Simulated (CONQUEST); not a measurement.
**HfN under changes of volume**

One of the cells (11.712 Å³/atom); the others are scaled copies at fixed shape and fractional positions:

```
Hf N
1.0
     3.21160    0.00000    0.00000
     0.00000    3.21160    0.00000
     0.00000    0.00000    4.54188
Hf N
2 2
Direct
  0.00000 0.00000 0.00000
  0.50000 0.50000 0.50000
  0.00000 0.00000 0.50000
  0.50000 0.50000 0.00000
```

- Program: CONQUEST 1.3
- Functional: PBE
- Potentials or basis: PseudoDojo NC PBE, DZP, grid of 36 × 36 × 48 points
- k mesh: 8 × 8 × 6
- Occupations: fermi-dirac, width 0.05 eV
- Spin: no spin polarisation

| volume (Å³/atom) | energy over the lowest point (meV/atom) | pressure (GPa) |
| --- | --- | --- |
| 10.793 | ? | ? |
| 11.023 | 43.32 | 21.0 |
| 11.482 | 5.10 | 6.1 |
| 11.712 | 0.00 | 1.2 |
| 11.941 | 1.49 | -3.2 |
| 12.171 | 9.81 | -8.4 |

What does the run at 10.793 Å³/atom give?

Energy over the lowest point 78.55 meV/atom; pressure 28.1 GPa.

Worked out: A Birch-Murnaghan fit of order 3 (a polynomial in V^(-2/3)) to the other rows has its minimum at 11.76 Å³/atom with B0 = V·E''(V) = 252 GPa and B' = 7.4. It gives 79.27 meV/atom at 10.793 Å³/atom, against the run's 78.55, and -dE/dV = 29.6 GPa, against 28.1.

Energies are extrapolated to zero smearing.

Caveats: the basis of atomic orbitals isn't converged, which shifts pressures, moduli and gaps; the run breaks the cell's symmetry a little.

Timing: 6 timed runs behind this (PBE equation of state) needed 2.2 to 2.3 min of wall time each (median 2.2 min), on one thread of Intel Xeon Platinum 8581C (Emerald Rapids). Launch command: `OMP_NUM_THREADS=1 Conquest`. The hosts were shared with other jobs, which can slow a run.
